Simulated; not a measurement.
The system is NbRu.

```xyz
2
Lattice="3.1840 0.0000 0.0000 0.0000 3.1840 0.0000 0.0000 0.0000 3.1840" Properties=species:S:1:pos:R:3 pbc="T T T"
Ru    1.5920    1.5920    1.5920
Nb    0.0000    0.0000    0.0000
```

Base run:

```yaml
Program: an electronic-structure code
Functional: LDA
Potentials_or_basis: built-in PAW
Cutoff: "420 eV (not typed: the program's choice for these potentials)"
k_mesh: 6 × 6 × 6
Occupations: fermi-dirac, width 0.05 eV
Spin: spin-orbit coupling, no magnetisation
```

Its results: band gap on the k mesh none (metal or under the smearing width); pressure -13.8 GPa.

Q: The run is repeated on the same cell with these changes: functional from LDA to PBE. What comes out?

A: Band gap on the k mesh none (metal or under the smearing width); pressure -1.7 GPa.

PBE binds less tightly than LDA, so the same cell stands under more pressure.

Caveats: the PAW data sets come from PBE, with cores solved anew for the run's functional, which leaves a small shift of forces and pressure (some runs).

Wall-clock times with 2 atoms in the input: LDA band structure with spin-orbit coupling, 2.3 s on 2 threads of AMD EPYC 9R45 (Zen 5); PBE band structure with spin-orbit coupling, 11 s on 2 threads of Arm Neoverse V1. This isn't a like-for-like benchmark. The hosts were shared, and the program was a development build.
